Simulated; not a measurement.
# Gradients around a point defect in Si with yttrium replacing Si

Defect: yttrium replacing Si, cell charge -1, 54 atoms; a supercell of Si (diamond type, Fd-3m) built from a COD entry, with the ions relaxed around the defect (PBE).

```
CELL_PARAMETERS angstrom
0.00000 8.14068 8.14068
8.14068 0.00000 8.14068
8.14068 8.14068 0.00000
ATOMIC_POSITIONS crystal
Y 0.25000 0.25000 0.25000
Si 0.25031 0.25031 0.58591
Si 0.25031 0.25031 0.91348
Si 0.25031 0.58591 0.25031
Si 0.24964 0.58345 0.58345
Si 0.25031 0.58591 0.91348
Si 0.25031 0.91348 0.25031
Si 0.25031 0.91348 0.58591
Si 0.24934 0.91689 0.91689
Si 0.58591 0.25031 0.25031
Si 0.58345 0.24964 0.58345
Si 0.58591 0.25031 0.91348
Si 0.58345 0.58345 0.24964
Si 0.58345 0.58345 0.58345
Si 0.58348 0.58348 0.91652
Si 0.58591 0.91348 0.25031
Si 0.58348 0.91652 0.58348
Si 0.58348 0.91652 0.91652
Si 0.91348 0.25031 0.25031
Si 0.91348 0.25031 0.58591
Si 0.91689 0.24934 0.91689
Si 0.91348 0.58591 0.25031
Si 0.91652 0.58348 0.58348
Si 0.91652 0.58348 0.91652
Si 0.91689 0.91689 0.24934
Si 0.91652 0.91652 0.58348
Si 0.91689 0.91689 0.91689
Si 0.15507 0.15507 0.15507
Si 0.15507 0.15507 0.53479
Si 0.16782 0.16782 0.83218
Si 0.15507 0.53479 0.15507
Si 0.16643 0.49990 0.49990
Si 0.16643 0.49990 0.83376
Si 0.16782 0.83218 0.16782
Si 0.16643 0.83376 0.49990
Si 0.16782 0.83218 0.83218
Si 0.53479 0.15507 0.15507
Si 0.49990 0.16643 0.49990
Si 0.49990 0.16643 0.83376
Si 0.49990 0.49990 0.16643
Si 0.50000 0.50000 0.50000
Si 0.49990 0.49990 0.83376
Si 0.49990 0.83376 0.16643
Si 0.49990 0.83376 0.49990
Si 0.49921 0.83360 0.83360
Si 0.83218 0.16782 0.16782
Si 0.83376 0.16643 0.49990
Si 0.83218 0.16782 0.83218
Si 0.83376 0.49990 0.16643
Si 0.83376 0.49990 0.49990
Si 0.83360 0.49921 0.83360
Si 0.83218 0.83218 0.16782
Si 0.83360 0.83360 0.49921
Si 0.83360 0.83360 0.83360
```

Sites (sets of like atoms) are named by element and the number of their first atom in this list.

The defect sits at fractional position (0.2500, 0.2500, 0.2500).

Level of theory: DFT, PBE, plane waves and PAW, scalar-relativistic, 420 eV cutoff, Γ-centred 2×2×2 k-points, Fermi–Dirac smearing 0.01 eV, cell charge -1.

V_zz is the principal component of the electric field gradient with the largest magnitude, and η = (V_xx − V_yy)/V_zz.

(1) What gradients do the nuclei at and around the defect feel?

## Answers

(1) The run is not spin-polarised.

```tsv
site	atoms alike	distance (Å)	to the next image (Å)	V_zz (10²¹ V/m²)	η
Y	1	0.00	11.51	0.00	–
Si28	4	2.68	9.45	-4.65	0.00
Si2	12	3.87	7.64	0.42	0.90
Si32	12	4.50	8.03	0.15	0.48
Si15	6	5.43	8.58	0.023	0.64
Si30	6	5.91	5.91	0.66	0.57
Si41	1	7.05	7.05	0.00	–
```

The nearest sites are listed, then the nearest (where missing) and the farthest of each element: 7 of 10 sites, with |V_zz| up to 0.25 on the others.

In the pure host every site is cubic and has no gradient, so all of these come from the defect and its images; values under about 0.05 can also be noise of the relaxation.

The impurity has 4 Si at 2.68 Å.

The defect repeats with the cell of 54 atoms, so it feels its images. Si30 and Si41 lie about as near to a second image as to the first, so V_zz and η there (zeros too) aren't those beside a lone defect. The relaxation keeps the site symmetry -43m of the start, so the impurity can't leave its site; a start off the site could end lower. The gap on the mesh is only 0.21 eV, so the electronic state itself may be unsound. A uniform background compensates the cell's charge. Without spin–orbit coupling (the program notes it for Y) the gradients can shift by some per cent, and by up to a factor of two as the program warns. With a gap of 0.2 eV on this mesh, small gradients can still move by 0.1 × 10²¹ V/m² or more as the k-mesh gets denser. Where η is near 1 the sign of V_zz means little.

The relaxation (5 steps) took 3.1 min of wall time (3.1 min of CPU time) and 1.8 GiB at its peak, on 1 thread of Arm Neoverse V1 (aarch64; 8 cores open to the job, memory cap 3.0 GiB, no GPU), a shared host with a load of 0.5 a core.
